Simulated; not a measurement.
**ZnSe: moving Zn off its site**

ZnSe, F-43m, a = 5.668 Å (as given, not relaxed at this level: 2.1 GPa). The program: PBE, PAW, 420 eV, Γ-centred 8×8×8 mesh on 2 atoms, Gaussian smearing 0.05 eV; no spin polarisation.

```yaml
crystal:
  lattice:
    - [0.00000, 2.83380, 2.83380]
    - [2.83380, 0.00000, 2.83380]
    - [2.83380, 2.83380, 0.00000]
  atoms:
    - { symbol: Zn, position: [0.00000, 0.00000, 0.00000] }
    - { symbol: Se, position: [0.75000, 0.75000, 0.75000] }
```

Atom 1 (Zn) moves by x along the unit vector (0.707, 0.707, 0.000), with its periodic images; all else is held. y is the free energy of the cell over the start, F the force along the path summed over the moved atoms. Symmetry makes y even in x.

| x (Å) | y (meV) | F (eV/Å) |
| --- | --- | --- |
| -0.1000 | 28.23 | 0.57 |
| -0.0500 | 7.02 | 0.28 |
| 0.0000 | 0.00 | 0.00 |
| 0.0125 | 0.44 | -0.07 |
| 0.0250 | 1.75 | -0.14 |
| 0.0375 | 3.95 | -0.21 |
| 0.0625 | 10.98 | -0.35 |
| 0.0750 | ? | ? |
| 0.0875 | 21.58 | -0.50 |

Task: Fit y = c2 x² + c4 x⁴ to the energies of the other rows, give the force constant, and predict energy and force of the missing row.

Result: Least squares on the rows shown. y = 2803.6 x² + 1947.5 x⁴. The force constant is 2 c2 = 5.61 eV/Å², for the cell as given, at 2.1 GPa (for all images moving together, not for a lone atom). With two atoms in a cubic cell this is the optical mode at Γ without the LO field: ω = 521.5 √(2 c2/μ) = 206 cm⁻¹ for μ = 35.77 u. The force −dy/dx at the missing row is -0.42 eV/Å (computed -0.42). At x = 0.0750 the fit asked for gives 15.83 meV. The run gave 15.83 meV, the same to the digits shown.

The Zn site is a stable minimum against this rigid sublattice shift, and the well is almost purely harmonic: the quartic term adds very little even at the largest displacement. To first order, the shift stretches one Zn–Se bond, compresses another and bends the rest, so the restoring force combines bond stretching with the angular stiffness of polar sp³ bonding. Tetrahedral site symmetry makes the harmonic constant the same in every direction.

The resulting 206 cm⁻¹ is close to the measured transverse optical mode of ZnSe. This agreement probably owes something to the cell: PBE tends to overestimate the lattice constant, and the positive pressure shows that the bonds are held shorter than the functional prefers, which should stiffen the mode.

The small quartic term doesn't make the phonon weakly anharmonic in general, because the cubic term allowed by the missing inversion centre is proportional to the product of the three Cartesian displacements and vanishes along this path.

Run times: 9 of the runs behind this (PBE single point; inputs of 2 atoms) took 3.1 to 4.6 s of wall time each (median 3.2 s), on one thread of AMD EPYC 9R45 (Zen 5) or Intel Xeon Platinum 8259CL (Skylake/Cascade Lake). Launch command: `dft run input.yaml --threads 1 --pin off --max-ram 2560MiB --backend cpu --events-out ev --progress --plain --runs-dir out`. The hosts were shared with other jobs. The program was a development build.
